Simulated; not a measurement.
Relaxed sheet of VS$_{2}$:

```yaml
crystal:
  lattice:
    - [3.14038, 0.00000, 0.00000]
    - [-1.57019, 2.71965, 0.00000]
    - [0.00000, 0.00000, 31.86702]
  periodic: [true, true, false]
  atoms:
    - { symbol: S, position: [0.66667, 0.33333, 0.45366] }
    - { symbol: V, position: [0.00000, 0.00000, 0.50000] }
    - { symbol: S, position: [0.33333, 0.66667, 0.54634] }
```

The calculation used DFT PBE+D3(BJ), scalar-relativistic, plane waves, PAW. Settings: cutoff 420 eV, Γ-centred mesh 15×15×1 on the computed 3-atom cell, Gaussian smearing of 0.10 eV; no spin polarisation. No periodic images along c.

Atoms relax at each strain; stress is positive in compression. Unstrained: gap none (metal or semimetal), thickness 2.953 Å.

Question: How does it respond to strain along x (y held) of -2, +2, +5 %?

Answer:
```tsv
strain (%)	ΔE (meV/cell)	σxx (N/m)	σyy (N/m)	gap	thickness (Å)
-2	10.0	2.02	0.27	none (metal or semimetal)	2.978
+2	10.1	-1.85	-0.26	none (metal or semimetal)	2.930
+5	59.5	-4.28	-0.65	none (metal or semimetal)	2.896
```

Spin polarisation was left out, and a magnetic state may lie lower.

Wall times with 3 atoms in the input, where recorded: PBE+D3(BJ) relaxation (3 runs), 26 to 37 s each on 2 threads; PBE+D3(BJ) cell relaxation (2 runs), 23 to 42 s each on 1 to 2 threads. They ran on Arm Neoverse V2 (where recorded). Each time covers all that its run computed. Some hosts were shared, so the times are rough. The program was a development build.
